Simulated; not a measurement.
What does the program print for the nuclei with this input?

The cell is a computed structure from the Materials Project (it need not be an observed phase), atoms as given.

```yaml
crystal:
  lattice:
    - [5.4105660974, 0.0, 0.0]
    - [0.0, 5.08611266, 0.0]
    - [-4.4945645734, 0.0, 12.8604520529]
  atoms:
    - { symbol: La, position: [0.34520479, 0.80332159, 0.33634509] }
    - { symbol: La, position: [0.34520479, 0.69667841, 0.83634509] }
    - { symbol: La, position: [0.65479521, 0.19667841, 0.66365491] }
    - { symbol: La, position: [0.65479521, 0.30332159, 0.16365491] }
    - { symbol: Sb, position: [0.08174414, 0.75149916, 0.06940175] }
    - { symbol: Sb, position: [0.08174414, 0.74850084, 0.56940175] }
    - { symbol: Sb, position: [0.91825586, 0.24850084, 0.93059825] }
    - { symbol: Sb, position: [0.91825586, 0.25149916, 0.43059825] }
    - { symbol: O, position: [0.24381772, 0.43605337, 0.02664956] }
    - { symbol: O, position: [0.24381772, 0.06394663, 0.52664956] }
    - { symbol: O, position: [0.75618228, 0.56394663, 0.97335044] }
    - { symbol: O, position: [0.75618228, 0.93605337, 0.47335044] }
    - { symbol: O, position: [0.0083101, 0.60247325, 0.18736603] }
    - { symbol: O, position: [0.0083101, 0.89752675, 0.68736603] }
    - { symbol: O, position: [0.9916899, 0.39752675, 0.81263397] }
    - { symbol: O, position: [0.9916899, 0.10247325, 0.31263397] }
    - { symbol: O, position: [0.86414641, 0.07198067, 0.05591334] }
    - { symbol: O, position: [0.86414641, 0.42801933, 0.55591334] }
    - { symbol: O, position: [0.13585359, 0.92801933, 0.94408666] }
    - { symbol: O, position: [0.13585359, 0.57198067, 0.44408666] }
    - { symbol: O, position: [0.41378365, 0.87618236, 0.16651919] }
    - { symbol: O, position: [0.41378365, 0.62381764, 0.66651919] }
    - { symbol: O, position: [0.58621635, 0.12381764, 0.83348081] }
    - { symbol: O, position: [0.58621635, 0.37618236, 0.33348081] }
kpoints:
  mp_grid: { grid: [5, 5, 2] }
scf:
  occupations: { method: fermi_dirac, width: 0.02 }
hamiltonian:
  xc: pbe
  pseudopotentials: { kind: paw }
output:
  forces: true
  stress: true
  populations: true
  efg:
    quadrupole_moments_barn: { La: 0.206, Sb: -0.543, O: -0.02558 }
    contact_densities: true
```

```sh
dft run input.yaml --threads 1 --pin off --max-ram 3072MiB --backend cpu --events-out ev --progress --plain --runs-dir out
```

Of the output, the block on the nuclei alone is shown; the set-up, the SCF iterations, energies, forces and stress are cut. One atom of each set with nearly equal values is shown.

```
--- PAW observables at the nuclei: V_zz in 10²¹ V/m², potentials from the cell's mean, atoms counted from 1 ---
  atom   1  La V_zz =   +10.216643   η = 0.8628   by run symmetry: allowed   C_q = +50.8897 MHz
            electrostatic potential = -9875.462506 V   contact ρ = 2247074.166433 e/Å³
  atom   5  Sb V_zz =    +3.568497   η = 0.8423   by run symmetry: allowed   C_q = -46.8532 MHz
            electrostatic potential = -8408.902733 V   contact ρ = 1349945.059475 e/Å³
  atom   9  O  V_zz =    -7.147688   η = 0.8778   by run symmetry: allowed   C_q = +4.4210 MHz
            electrostatic potential = -625.897031 V   contact ρ = 2158.089955 e/Å³
  atom  13  O  V_zz =    +8.746090   η = 0.0880   by run symmetry: allowed   C_q = -5.4096 MHz
            electrostatic potential = -626.674268 V   contact ρ = 2157.986400 e/Å³
  atom  17  O  V_zz =    -8.182489   η = 0.7546   by run symmetry: allowed   C_q = +5.0610 MHz
            electrostatic potential = -625.901613 V   contact ρ = 2157.980867 e/Å³
  atom  21  O  V_zz =    +8.285264   η = 0.2081   by run symmetry: allowed   C_q = -5.1246 MHz
            electrostatic potential = -626.484768 V   contact ρ = 2158.096865 e/Å³
```

Hardware: 1 thread of Intel Xeon Processor @ 2.50GHz (Skylake/Cascade Lake) (x86_64; 62 cores open to the job, memory cap 3.0 GiB, no GPU), a shared host with a load of 0.9 a core. Wall time 3 min, CPU time 2.3 min, peak memory 1 GiB.

At this cell the principal stresses reach 5 GPa in size with PBE, which can matter for small gradients. The largest force is 0.5 eV/Å, so the atoms aren't at the calculated equilibrium and relaxing them would move these values. Without spin–orbit coupling (the program notes it for La and Sb) the gradients can shift by some per cent, and by up to a factor of two, as the program warns. With these PAW files V_zz is typically within 2 to 3 % of all-electron values, but misses above 10 % occur on Sb.
